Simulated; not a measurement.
**Cd on a Ga site in GaP**

These are results of DFT PBE, scalar-relativistic, plane waves, PAW, not measurements. (420 eV cutoff, 2×2×2 k-mesh, shifted by half a step, Gaussian smearing of 0.01 eV, collinear spin in charge 0 alone)

Host crystal, relaxed:

```
Ga P
1.0
     0.00000    2.75256    2.75256
     2.75256    0.00000    2.75256
     2.75256    2.75256    0.00000
Ga P
1 1
Direct
  0.00000 0.00000 0.00000
  0.75000 0.75000 0.75000
```

Supercell of 32 atoms, rows in host cell vectors: 1 1 -3; -3 1 1; 1 1 1. Atoms relax at the host's cell from a start displaced at random by 0.06 Å near the defect, so other minima may exist. The cell is small, so energies carry finite-size errors of tenths of an eV. The host's Kohn–Sham gap is 1.58 eV. Atoms are taken from and returned to the elements' standard states. Charged cells are corrected for image charges with the computed static dielectric tensor (mean 12.9) and aligned with the host's potential at far atoms (alignment terms reach 0.21 eV; the program doubts the alignment in some charges, where it is up to 0.21 eV). No band-filling term is added, and the Fermi level counts from the host's valence band top.

Starting moments were lost in some runs.

Defect: Cd on a Ga site set at (0.000, 0.000, 0.000) of the host cell. Before relaxation its nearest neighbours are 4 P at 2.38 Å.

| charge | E_f at the valence band top (eV) | over the neutral state (eV) | moment (μB) | largest move (Å) | atoms near the site |
| --- | --- | --- | --- | --- | --- |
| 0 | 1.79 | 0.00 | 0.50 | 0.14 | 3 P at 2.52 Å, 1 P at 2.53 Å |
| -1 | 1.70 | -0.09 | 0.00 | 0.12 | 4 P at 2.51 Å |

Among the charges computed the stable one is -1 at the valence band top and stays so across the gap. In charge 0 the extra carrier would gain by moving to a band edge of the host, so it isn't bound in the gap. In charge 0 the cell has partly filled bands: a level of the defect may be part filled, the carrier may sit in the host's bands, or levels may cross between the k points, so transitions that involve it are doubtful. Without the alignment that the program doubts, the level (0/-1) would lie at 0.11 eV, inside the gap, so these runs don't decide whether the defect changes charge there. Fractional moments come from partly filled bands of the small cell.

Cost: 3 runs of about 46 core-minutes in all, on Intel Xeon Processor @ 2.70GHz (shared hosts).